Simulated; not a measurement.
Relaxed bulk TiAl$_{2}$:

```xyz
6
Lattice="1.9666 -6.0747 0.0000 1.9666 6.0747 0.0000 0.0000 0.0000 4.0077" Properties=species:S:1:pos:R:3 pbc="T T T"
Ti    1.9666   -1.8956    0.0000
Ti    1.9666    1.8956    0.0000
Al    0.0000    0.0000    0.0000
Al    1.9666   -3.9740    2.0039
Al    1.9666    3.9740    2.0039
Al    1.9666    0.0000    2.0039
```

Miller indices refer to the conventional cell of Cmmm (No. 65), a = 3.933 Å, b = 12.149 Å, c = 4.008 Å, α = 90.00°, β = 90.00°, γ = 90.00°.

Consider the (111) slab of 12 planes, 10.1 Å thick with 15 Å of vacuum as cut; outer planes TiAl (top) and TiAl (bottom), all atoms relaxed.

Computed with DFT PBE, scalar-relativistic, plane waves, PAW. Settings: cutoff 420 eV, Γ-centred mesh 7×6×1 on the computed 24-atom cell, Gaussian smearing of 0.10 eV; no spin polarisation. A dipole correction removes the field between periodic images along c.

Task: Give the surface energy (mean of both faces).

Result: 1.77 J/m².

Task: Estimate the work function.

Result: 4.13 eV.

Task: The top two planes lie 0.918 Å apart in the bulk. How does relaxation change this?

Result: The spacing becomes 0.682 Å (-25.6 %), and the top plane rumples by 0.167 Å.

Timing: 4 of the runs behind this (inputs of 6 to 24 atoms) took 11 s to 16 min of wall time each, on 1 to 2 threads of various Arm Neoverse and Intel Xeon processors. The hosts were shared with other jobs. The program was a development build.
